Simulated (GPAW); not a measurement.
Runs of GPAW 26.7.0 on MnAu. The structure is cubic, space group Pm-3m (No. 221). The conventional cell has a = 3.208 Å, b = 3.208 Å, c = 3.208 Å, α = 90.00°, β = 90.00°, γ = 90.00°. Au (site symmetry m-3m) has 8 Mn at 2.78 Å as nearest neighbours. Around Mn (site symmetry m-3m) lie 8 Au at 2.78 Å. The cell comes from a database or a generator and needn't be the stable form of this composition.

```csv
level,U,pressure (GPa),moment (μB)
PBEsol,-,-5.2,4.03
PBEsol+U,Au d U = 1 eV,-5.0,4.04
PBEsol+U,Au d U = 6 eV,-4.1,(a)
PBEsol+U,Au d U = 4 eV,(b),4.07
PBEsol+U,Au d U = 3 eV,-4.6,(c)
```

Alike in all rows: task band structure; potentials or basis PAW data sets generated in the run's folder for this functional, pw; spin collinear, ferromagnetic start; cell as given; k mesh 8 × 8 × 8; cutoff (eV) 600; smearing fermi-dirac 0.05 eV.

Fill in the values left out.

(a) 4.09; (b) -4.5; (c) 4.06.

Caveats: with these Cu and Au data sets, volumes or pressures lay over 1.5 % or 2 GPa off other programs in two to four cells of ten; the U is typed as a test and isn't derived for this compound (some runs).

Wall time of the runs with 2 atoms in the input: PBEsol+U band structure (4 runs), 71 to 73 s each; PBEsol band structure, 74 s. They ran on one thread of Arm Neoverse V2. Each time covers all that its run computed. The hosts were shared, so the times are rough.
